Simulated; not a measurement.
Structure: GeS (Cmcm) from a database of computed structures, at its r2SCAN+rVV10 minimum. The symmetry is Cmcm (No. 63, orthorhombic); a = 3.853 Å, b = 10.854 Å, c = 3.843 Å in the conventional setting, 20.09 Å³ an atom. Ge is surrounded by 5 S at 2.36–2.72 Å; S is surrounded by 5 Ge at 2.36–2.72 Å.

```xyz
4
Lattice="1.9265 -5.4268 0.0000 1.9265 5.4268 0.0000 0.0000 0.0000 3.8426" Properties=species:S:1:pos:R:3 pbc="T T T"
Ge    1.9265   -3.9565    0.9606
Ge    1.9265    3.9565    2.8819
S     1.9265   -1.6012    0.9606
S     1.9265    1.6012    2.8819
```

The questions ask for values computed with a PAW code on this geometry. The values are computed, non-magnetic, and not measurements.

Given (8×8×6 mesh): With PBE the valence top lies at T–Y (0.33 of the way from T) and the conduction bottom at Y, 0.40 eV higher; the smallest vertical gap, at T–Y (0.30 of the way from T), is 0.97 eV.

Q: How does the gap change from PBE to LDA (8×8×6)?

A: The LDA gap is indirect, 0.32 eV (T–Y (0.32 of the way from T) to Y), below the direct gap of 0.88 eV at T–Y (0.32 of the way from T). The gap differs by -0.08 eV from PBE's.

Q: What does PBE+SOC give for the gap (8×8×6 mesh)?

A: The PBE+SOC gap is indirect, 0.39 eV (T–Y (0.32 of the way from T) to Y), below the direct gap of 0.94 eV at T–Y (0.32 of the way from T). The gap differs by -0.01 eV from PBE's.

Q: How does the gap change from PBE to PBE0 (6×6×4)?

A: The PBE0 gap is indirect, 1.37 eV (T–Y (0.32 of the way from T) to Y), below the direct gap of 1.91 eV at T–Y (0.30 of the way from T). The gap differs by +0.97 eV from PBE's.

Q: What does G0W0@PBE with 239 empty bands, a screening cutoff of 120 eV and a 4×4×4 mesh give?

A: 0.60 eV (the shift on the mesh added to PBE's least gap). The quasiparticle gap on this mesh is 1.11 eV (T–Y (0.50 of the way from T) to Y), against 0.90 eV from PBE: +0.21 eV. Renormalisation factors Z lie between 0.71 and 0.78. The G0W0 figures hold for the stated bands, cutoff and mesh and aren't extrapolated.

Q: Roughly how does the cost of the PBE0 run (6×6×4) compare with r2SCAN's (8×8×6)?

A: About 15 times as much (8 core-minutes against 30 core-seconds, on 2 threads of Arm Neoverse V1 (shared host)).

Q: What fraction of exact exchange does the dielectric-dependent hybrid take (1/ε∞ of PBE, averaged over directions)?

A: 0.048.

Q: Going by these computed values, what does each step up buy?

A: Taking G0W0@PBE (239 empty bands, 120 eV, 4×4×4), 0.60 eV, as the yardstick (a computed one, not at the basis limit), DDH-PBE0 comes nearest, -0.04 eV off, at about 26 times r2SCAN's cost; G0W0 itself took about 15 times r2SCAN's cost. The others: r2SCAN -0.06, PBE -0.20, HSE06 +0.23, LDA -0.28, PBE0 +0.77 eV. The yardstick's own error is a tenth of an eV or more. r2SCAN covers 33 % of the step from PBE to HSE06, while HSE06 needs about 15 times r2SCAN's cost (on a coarser mesh). Spin-orbit coupling moves the least or the direct gap by up to 0.02 eV, so it can be left out where a tenth of an eV counts. All these functionals give a gap of the same kind, indirect.

Only the levels marked +SOC include spin-orbit coupling.

Where an edge lies off the special points, it is a point of the mesh or the k point where a search put PBE's edge or least direct gap, reused for the other functionals, whose own edges may lie a little apart; PBE's own value is read along its path and can be a few hundredths of an eV high.

The meshes of the hybrids are coarse, so their gaps aren't converged to the digits shown.
